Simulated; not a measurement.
**GdSF**

The computed numbers are results of PBE, scalar-relativistic (collinear spin) in a plane-wave PAW code at 420 eV, 8×8×4 k-mesh, Gaussian smearing of 0.05 eV; PAW files: the program's generated set soft_2.

```
CELL_PARAMETERS angstrom
3.84948 0.00000 0.00000
0.00000 3.84948 0.00000
0.00000 0.00000 6.91636
ATOMIC_POSITIONS crystal
Gd 0.50000 0.00000 0.23028
Gd 0.00000 0.50000 0.76972
S 0.50000 0.00000 0.64442
S 0.00000 0.50000 0.35558
F 0.00000 0.00000 0.00000
F 0.50000 0.50000 0.00000
```

The chain of runs began from a cell as deposited in COD, expanded in volume.

Magnetic state: ferromagnetic, site spin moments Gd 6.86 μB.

Cell and atoms are those of this level's equilibrium.

Elastic constants come from the stress of slightly strained cells with relaxed atoms, in GPa, Voigt order xx, yy, zz, yz, xz, xy in the Cartesian frame of the vectors above.

```
163  69  70   0   0   0
 69 163  70   0   0   0
 70  70 157   0   0   0
  0   0   0  48   0   0
  0   0   0   0  48   0
  0   0   0   0   0  65
```

Q: Is the crystal mechanically stable, and what are its polycrystalline moduli?

A: Stable against homogeneous strain: the smallest eigenvalue of the tensor is 48 GPa. Hill averages: K = 100 GPa, G = 50 GPa, E = 129 GPa, ν = 0.29.

The equation of state, an independent route, gives B0 = 100 GPa; its match is the Reuss value, 100 GPa, which holds for uniform pressure.

Run time: 5.4 min on 4 threads of Arm Neoverse V2 (shared host), peak memory 0.99 GiB.

No spin–orbit coupling, a notable omission for heavy elements. Site moments are of spin, integrated over atomic spheres.
